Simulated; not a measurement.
## BaSn₃: the relaxed cell by functional

The starting cell is an entry of the Crystallography Open Database, a measured cell (2012, 120 K):

```
Ba Sn
1.0
     7.22790    0.00000    0.00000
    -3.61395    6.25955    0.00000
     0.00000    0.00000    5.46900
Ba Sn
2 6
Direct
  0.33333 0.66667 0.25000
  0.66667 0.33333 0.75000
  0.71861 0.85930 0.75000
  0.85930 0.71861 0.25000
  0.14069 0.85930 0.75000
  0.28139 0.14069 0.25000
  0.14069 0.28139 0.75000
  0.85930 0.14069 0.25000
```

Atoms and cell were relaxed at zero pressure with plane-wave PAW DFT (one set of PAW datasets, made under PBE, for all functionals; 420 eV; 5×5×6 Γ-centred mesh, fermi-dirac occupations of width 0.100 eV; no spin polarisation, no spin-orbit coupling, no dispersion correction), keeping the symmetry (P6_3/mmc, No. 194).

**Question.** What cells and energies do LDA, PBEsol, PBE give?

**Answer.** The relaxed conventional cells:

```
functional  a (Å)  c (Å)  volume (Å³/atom)  formation energy (eV/atom)
       LDA  7.083  5.452             29.61                      -0.539
    PBEsol  7.157  5.511             30.56                      -0.523
       PBE  7.320  5.632             32.67                      -0.476
 the entry  7.228  5.469             30.93                           –
```

LDA gives the smallest volume and PBE the largest, 10.3 % more, the usual order, since LDA overbinds and PBE's gradient terms loosen the lattice. Against the entry's volume: LDA -4.3 %, PBEsol -1.2 %, PBE +5.6 %; PBEsol comes nearest. The formation energies span 0.06 eV an atom, lowest under LDA.

Caveats: each relaxation keeps the start's symmetry, so a distorted cell may lie lower; computed cells are at 0 K with fixed nuclei, while the entry holds thermal expansion, often some tenths of a per cent in volume and more in soft crystals; formation energies are at zero smearing against the elements' usual phases under the same functional, gases as free molecules, uncorrected.

Time and hardware: 4 timed runs behind this (inputs of 8 atoms) needed 36 to 62 s of wall time each, on 2 threads of Arm Neoverse V1. Launch command: `dft run input.yaml --threads 2 --pin off --max-ram 5632MiB --backend cpu --events-out ev --progress --plain --runs-dir out`. The hosts were shared with other jobs. The program was a development build.
